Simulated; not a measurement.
# YNiC2 (Amm2): a series of runs

One crystal, YNiC2, is run at these levels: LDA, PBE; tasks: band structure.

Everything below comes from runs of the program. Logs are shortened: lines on timing, memory, paths and dates and some standing lists are left out, and cuts for length are marked.

**1. Starting point**

The structure is orthorhombic, space group Amm2 (No. 38). The conventional cell has a = 3.611 Å, b = 4.486 Å, c = 5.982 Å, α = 90.00°, β = 90.00°, γ = 90.00°. Y (site symmetry mm2) is surrounded by 8 C at 2.64 to 2.67 Å and 6 Ni at 2.95 Å. Around Ni (site symmetry mm2) lie 4 C at 1.93 to 1.98 Å. C (site symmetry m) has 1 C at 1.37 Å as nearest neighbours.

The cell is a database's computed one.

**2. Band structure, LDA, collinear spin, ferromagnetic start**

input.yaml reads:

```yaml
crystal:
  lattice:
    - [3.61051776, 0.0, 0.0]
    - [0.0, 2.24279581, 2.99123466]
    - [0.0, -2.24279581, 2.99123466]
  atoms:
    - { symbol: "Y", position: [0.0, 0.00313647, 0.00313647] }
    - { symbol: Ni, position: [0.5, 0.61343209, 0.61343209], spin: 1.0 }
    - { symbol: C, position: [0.5, 0.15059106, 0.45584038] }
    - { symbol: C, position: [0.5, 0.45584038, 0.15059106] }
hamiltonian:
  xc: lda
  pseudopotentials: { kind: paw }
magnetization:
  spin_polarized: true
kpoints:
  mp_grid: { grid: [7, 8, 8] }
  band_path:
    path:
      - [[0.0, 0.0, 0.0], [0.0, 0.3905460071, -0.3905460071], [0.0, 0.0, -0.5], [-0.5, 0.0, -0.5], [-0.5, 0.3905460071, -0.3905460071], [-0.5, 0.0, 0.0], [0.0, 0.0, 0.0], [0.0, -0.5, -0.5], [0.0, -0.3905460071, -0.6094539929], [-0.5, -0.3905460071, -0.6094539929], [-0.5, -0.5, -0.5], [0.0, -0.5, -0.5]]
      - [[-0.5, 0.0, 0.0], [-0.5, -0.5, -0.5]]
    npoints: 14
scf:
  occupations: { method: fermi_dirac, width: 0.05 }
  n_extra_bands: 10
output:
  forces: true
  stress: true
  eigenvalues: true
  fatbands: true
```

Potentials or basis: built-in PAW.

Started as:

```console
dft run input.yaml --threads 2 --pin off --max-ram 5632MiB --backend cpu --events-out ev --progress --plain --runs-dir out
```

Log:

```text
Warning: RAYON_NUM_THREADS=2 ignored (pool sized by the plan → 2); use --threads N
scf.n_extra_bands = 10 over 19 filled bands (N_el = 37.0): the run solves 29 bands
Engine: dft, x86_64-unknown-linux-gnu
Pseudopotentials: kind: paw
Pseudopotential: Y, paw, valence charge 11, recommended cutoff 420 eV (normal), Y.paw
Pseudopotential: Ni, paw, valence charge 18, recommended cutoff 420 eV (normal), Ni.paw
Pseudopotential: C, paw, valence charge 4, recommended cutoff 420 eV (normal), C.paw
Functional definition: SPW92
  exchange = slater_x
  correlation = pw_c
Crystal: 4 atoms, lattice volume = 48.444 Å³
Basis set: ecut = 420 eV, 955 PW (Γ)
Bands: 29, of which v1, the nominal top of the filled ones, is band 19 counted from 1 (18 counted from 0)
Symmetry: 4 space group operations
Space group: Amm2 (ITA 38), of the structure as read, at distance tolerance 3.6e-5 Å
Magnetic group: BNS 38.187 (UNI 285), of the structure as read, at distance tolerance 3.6e-5 Å
k-points: 84 of 448 (time reversal used)
Non-local potential: Y, projectors of the file, l = 0: 3, l = 1: 2, l = 2: 2, l = 3: 1
Non-local potential: Ni, projectors of the file, l = 0: 3, l = 1: 2, l = 2: 3, l = 3: 1
Non-local potential: C, projectors of the file, l = 0: 2, l = 1: 2, l = 2: 1
PAW form: soft (Blöchl's): semilocal exchange-correlation on the pseudo side does not see the compensation charge
PAW frozen core: Y, regenerated for the run's functional, and the local potential with it (the file was generated under x = pbe(κ = 0.804, μ = 0.2195149727645171), c = pbe(β = 0.06672455060314922))
PAW frozen core: Ni, regenerated for the run's functional, and the local potential with it (the file was generated under x = pbe(κ = 0.804, μ = 0.2195149727645171), c = pbe(β = 0.06672455060314922))
PAW frozen core: C, regenerated for the run's functional, and the local potential with it (the file was generated under x = pbe(κ = 0.804, μ = 0.2195149727645171), c = pbe(β = 0.06672455060314922))
PAW one-centre angular grid: Y, 590 points (default); XC on 64 Gauss nodes
PAW one-centre angular grid: Ni, 590 points (default); XC on 64 Gauss nodes
PAW one-centre angular grid: C, 110 points (default); XC on 64 Gauss nodes
Initial density: superposition of atomic densities (chi_scale 0.1, normalization cell, long waves kept (reshape's long-wave potential 0.00 eV rms))
Starting moments: Σ|m| = 1 μB on 1 of 4 sites
Initial wavefunctions: pseudopotential atomic-orbital guess
Functional: x = slater, c = lda
SCF iter   1: F=—  HF=-10008.351396 eV  |F-HF|=—  |Δ(HF+E_count)|=         —  Δρ=1.44e-1 (↑1.44e-1 ↓4.29e-2)  dr2=1.09e1  dr2_m=1.63e0  M=0.063 μB ∫|m|=0.126 μB  β_m=0.30  ethr=3.10e-3  ⟨swp⟩=5.2  Hψ=18443  notcnv=0  defer=97
Mixer restart at iter 1: flushing history
preconditioner: auto → Kerker (q_TF=auto, 2.608 Å⁻¹)  [metal: Δε(μ)=0.039 eV  Ē_g=14.637 eV  σ=0.050 eV  W_gap=0.19  n_scr=16 (ndim 8)  ℏωp=27.7 eV  f_vac=0.000  D(μ)=1.22/eV (n_scr^D=8)]
spin=Collinear: Kerker preconditioning applied to the charge; magnetization (m = ρ↑ − ρ↓) channel mixes plain (no charge-response kernel on spin).
SCF iter   2: F=—  HF=-10005.040229 eV  |F-HF|=—  |Δ(HF+E_count)|=    3.31e0  Δρ=7.00e-2 (↑3.45e-2 ↓7.00e-2)  dr2=1.10e0  dr2_m=9.19e-1  M=0.035 μB ∫|m|=0.078 μB  β_m=0.31  ethr=3.10e-3  ⟨swp⟩=2.6  Hψ=10857  notcnv=0  defer=445
SCF iter   3: F=—  HF=-10005.649876 eV  |F-HF|=—  |Δ(HF+E_count)|=   6.10e-1  Δρ=4.15e-2 (↑3.20e-2 ↓4.15e-2)  dr2=4.20e-1  dr2_m=4.79e-1  M=0.025 μB ∫|m|=0.058 μB  β_m=0.45  ethr=2.99e-3  ⟨swp⟩=2.0  Hψ=8463  notcnv=0  defer=453
SCF iter   4: F=—  HF=-10006.473754 eV  |F-HF|=—  |Δ(HF+E_count)|=   8.24e-1  Δρ=2.78e-2 (↑1.05e-2 ↓2.78e-2)  dr2=6.50e-1  dr2_m=3.70e-2  M=0.005 μB ∫|m|=0.019 μB  β_m=0.67  ethr=1.13e-3  ⟨swp⟩=2.1  Hψ=7595  notcnv=0  defer=453
SCF iter   5: F=—  HF=-10006.593024 eV  |F-HF|=—  |Δ(HF+E_count)|=   1.19e-1  Δρ=5.01e-3 (↑5.01e-3 ↓4.21e-3)  dr2=2.18e-2  dr2_m=1.16e-4  M=0.000 μB ∫|m|=0.002 μB  β_m=0.83  ethr=1.13e-3  ⟨swp⟩=2.4  Hψ=8125  notcnv=0  defer=452
SCF iter   6: F=—  HF=-10006.596452 eV  |F-HF|=—  |Δ(HF+E_count)|=   3.43e-3  Δρ=2.76e-3 (↑2.33e-3 ↓2.76e-3)  dr2=7.74e-3  dr2_m=2.68e-5  M=-0.000 μB ∫|m|=0.001 μB  β_m=0.92  ethr=5.90e-5  ⟨swp⟩=2.0  Hψ=8245  notcnv=0  defer=448
SCF iter   7: F=—  HF=-10006.598920 eV  |F-HF|=—  |Δ(HF+E_count)|=   2.47e-3  Δρ=3.36e-4 (↑2.79e-4 ↓3.36e-4)  dr2=2.86e-4  dr2_m=2.56e-6  M=0.000 μB ∫|m|=0.000 μB  β_m=0.96  ethr=2.09e-5  ⟨swp⟩=2.0  Hψ=6871  notcnv=0  defer=450
SCF iter   8: F=—  HF=-10006.598878 eV  |F-HF|=—  |Δ(HF+E_count)|=   4.17e-5  Δρ=1.45e-4 (↑1.32e-4 ↓1.45e-4)  dr2=5.27e-5  dr2_m=4.43e-8  M=-0.000 μB ∫|m|=0.000 μB  β_m=0.98  ethr=7.72e-7  ⟨swp⟩=2.6  Hψ=7033  notcnv=0  defer=450
SCF iter   9: F=—  HF=-10006.598870 eV  |F-HF|=—  |Δ(HF+E_count)|=   8.23e-6  Δρ=6.16e-5 (↑6.16e-5 ↓5.84e-5)  dr2=5.19e-6  dr2_m=4.20e-9  M=-0.000 μB ∫|m|=0.000 μB  β_m=0.99  ethr=1.42e-7  ⟨swp⟩=2.0  Hψ=6498  notcnv=0  defer=450
SCF iter  10: F=—  HF=-10006.598869 eV  |F-HF|=—  |Δ(HF+E_count)|=   8.88e-7  Δρ=3.96e-5 (↑3.96e-5 ↓3.95e-5)  dr2=2.36e-6  dr2_m=9.21e-11  M=-0.000 μB ∫|m|=0.000 μB  β_m=0.99  ethr=1.40e-8  ⟨swp⟩=2.2  Hψ=6276  notcnv=0  defer=450
SCF iter  11: F=—  HF=-10006.598869 eV  |F-HF|=—  |Δ(HF+E_count)|=   3.74e-8  Δρ=1.50e-5 (↑1.48e-5 ↓1.50e-5)  dr2=3.38e-7  dr2_m=2.93e-11  M=-0.000 μB ∫|m|=0.000 μB  β_m=1.00  ethr=6.38e-9  ⟨swp⟩=1.1  Hψ=4896  notcnv=0  defer=450
SCF iter  12: F=—  HF=-10006.598869 eV  |F-HF|=—  |Δ(HF+E_count)|=   9.78e-9  Δρ=4.55e-6 (↑4.55e-6 ↓4.39e-6)  dr2=2.66e-8  dr2_m=3.47e-12  M=0.000 μB ∫|m|=0.000 μB  β_m=0.83  ethr=9.13e-10  ⟨swp⟩=2.0  Hψ=5833  notcnv=0  defer=450
SCF iter  13: F=-10006.598869 eV  HF=-10006.598869 eV  |F-HF|=3.82e-10  |Δ(HF+E_count)|=   5.25e-9  Δρ=5.16e-7 (↑4.88e-7 ↓5.16e-7)  dr2=5.03e-10  dr2_m=3.10e-13  M=0.000 μB ∫|m|=0.000 μB  ethr=7.20e-11  ⟨swp⟩=7.7  Hψ=19113  notcnv=0
SCF 1 converged in 13 iterations: F = -10006.598869 eV  dr2 = 5.03e-10
WARN: the starting moments were not kept: the SCF closed with an absolute magnetisation of 1.7e-7 μB, where they sum to 1 μB in size (1 site). That is at most 0.1 of that sum. Measured as dr2_m measures the in/out step, that magnetisation stands 2.3e-14 eV from none, at or under the dr2_threshold of 1.0e-7 eV: it is no larger than a step whose dr2_m would equal this threshold. The system may hold no moment; this SCF shows only that its start led to no more than that. To try another start: raise the starting moments (crystal.atoms[].spin, magnetization.per_species, magnetization.initial_magnetization, or on a non-collinear deck that types none of these the spinor_matrix: blocks that start its atoms; where the total moment is fixed, keep their sum and leave initial_magnetization as it is; typed ones take the place of any that the run laid by itself, positive ones on a crystal's lanthanoids without a Hubbard term where scf.initial_density.shell_occupations: [] is typed) or, if the notice of its spin-set hold's release reads "site moments contracting" or "site moments show no strong build", lengthen the hold (scf.mixing.spin_hold: { on: { confirm: 4 } }). Each may lead to a state that holds a moment. A second SCF, from the converged charge density, with the starting moments and any scf.initial_density.shell_occupations laid on it anew, would have followed, and was not run: the deck does not ask for one (magnetization.retry_lost_moments is false, the default). To let it run, set magnetization.retry_lost_moments: true and run the deck again, where that key's refused combinations let it; where memory then withholds it, that run's warning says so.
NSCF: frozen V_eff on 170 k-points
SCF converged after 13 iterations
Magnetization: 0.0000 μB (18.5000 up, 18.5000 down)
Absolute magnetization: 0.0000 μB (∫|ρ↑−ρ↓|, with the PAW one-centre terms)
Spin contamination: 0.0000 ħ² per cell (⟨S²⟩ above its minimum at these occupations)
Per-site moments (μB) at R_I (Å): [(2.5845961963011895e-9, 1.0875028484434182), (9.75713186154461e-8, 0.7952816982333033), (-3.3206496274077168e-9, 0.564804814118613), (-3.3206495710976274e-9, 0.564804814118613)]
Free energy (F): -10006.598869 eV
Harris-Foulkes:  -10006.598869 eV  (|F-HF|=3.82e-10)
Internal energy: -10006.590581 eV  (E = F + TS)
E sigma→0 (E₀):  -10006.594725 eV
Entropy (-TS):   -0.008288 eV (-2.072 meV/atom)
Fermi energy:    13.668807 eV
--- Per-component energies (eV) ---
  E_band       = -412.769576
  E_kinetic    = 768.570518
  E_local      = -5252.982378  (includes V_loc(G=0)·N_el)
  E_nonlocal   = 745.053661
  E_hartree    = 2174.041465
  E_xc         = -353.934923
  E_vxc        = -429.610672  (∫ρ·V_xc dr)
  E_paw        = -4467.853306  (= ΣΔE_a)
  E_vpaw       = -591.883075  (= ΣTr[D̂ρ^β])
  E_aug_tail   = 0.000450  (compensation charges beyond the density's cutoff)
  E_ewald      = -3620.375441
  E_core_change = 0.889371  (= ΣΔE_core)
  E_smearing   = -0.008288  (= −TS)
  E_closure    = 0.000000  (closes the sum)
  Σ components = -10006.598869   (vs F -10006.598869, Δ=0.00e0)
--- Forces (eV/Å), atoms counted from 1 ---
  atom   1  Y      0.00000000     0.00000000     0.00841349
  atom   2  Ni     0.00000000     0.00000000     0.05117604
  atom   3  C      0.00000000     0.10537425    -0.02979431
  atom   4  C      0.00000000    -0.10537425    -0.02979431
  max |Σ_I F_I| component: 9.13e-7 eV/Å
--- Stress (GPa, compression-positive) ---
       -7.355758       0.000000       0.000000
        0.000000      -8.399855       0.000000
        0.000000       0.000000      -9.280780
  P = ⅓ Tr σ = -8.3455 GPa (-83.455 kbar)
--- Band table (eV; the first three rows and the last of 168) ---
  k-point 0 ↑: bands = ["-89.5416", "-50.5578", "-50.5051", "-50.0549", "-28.7401", "-8.8182", "-8.7377", "-8.7053", "-2.0638", "5.3807", "6.8634", "8.3404", "9.6269", "10.1247", "10.9643", "11.3108", "11.6171", "12.4427", "14.0541", "14.1062", "15.5329", "17.1902", "17.3359", "17.3830", "18.3799", "19.4488", "21.3835", "24.0883", "25.2737"]
  k-point 1 ↑: bands = ["-89.5416", "-50.5578", "-50.5051", "-50.0549", "-28.7377", "-8.8131", "-8.7754", "-8.7166", "-1.9714", "5.1761", "6.9672", "8.5207", "9.4781", "10.2140", "11.0052", "11.2589", "11.3161", "12.2716", "13.9591", "14.6095", "15.5032", "17.1475", "17.2165", "17.5849", "18.6615", "19.3568", "21.8552", "24.1903", "24.9018"]
  k-point 2 ↑: bands = ["-89.5416", "-50.5579", "-50.5052", "-50.0549", "-28.7317", "-8.8890", "-8.8009", "-8.7179", "-1.7426", "4.7521", "7.2287", "8.8323", "9.1542", "10.4056", "10.5725", "11.0764", "11.3586", "12.0765", "13.9118", "15.3220", "15.3506", "17.1151", "17.3641", "17.8523", "19.0885", "19.3528", "22.4559", "24.3361", "24.5298"]
  k-point 83 ↓: bands = ["-89.5416", "-50.5582", "-50.5057", "-50.0557", "-28.6867", "-9.1163", "-8.9485", "-8.8389", "-1.3073", "5.5520", "6.2365", "7.9955", "8.4185", "9.8660", "10.5036", "11.4137", "11.6425", "12.1757", "13.1459", "15.5316", "17.7677", "18.7747", "18.8099", "19.1550", "19.6327", "20.6574", "21.7160", "22.5099", "24.5604"]
```

Run time: 15 s. Hardware: 2 threads of Intel Xeon 6975P-C (Granite Rapids), shared host; peak memory 0.56 GiB.

What came out:

```yaml
Free_energy: -10006.5989 eV
Pressure: -8.3 GPa
Largest_force: 0.110 eV/Å
Band_gap_on_the_k_mesh: none (metal or under the smearing width)
Net_moment: 0.00 μB per cell
Absolute_moment: 0.00 μB per cell
```

Forces in eV/Å, atoms in the order of the input:
```
Y    0.000  0.000  0.008
Ni   0.000  0.000  0.051
C    0.000  0.105 -0.030
C    0.000 -0.105 -0.030
```

Caveat: the pressure holds a Pulay correction of +0.3 GPa for the finite cutoff; the PAW data sets come from PBE, with cores solved anew for the run's functional, which leaves a small shift of forces and pressure; the starting moments weren't kept.

[end of part 1 of 2]
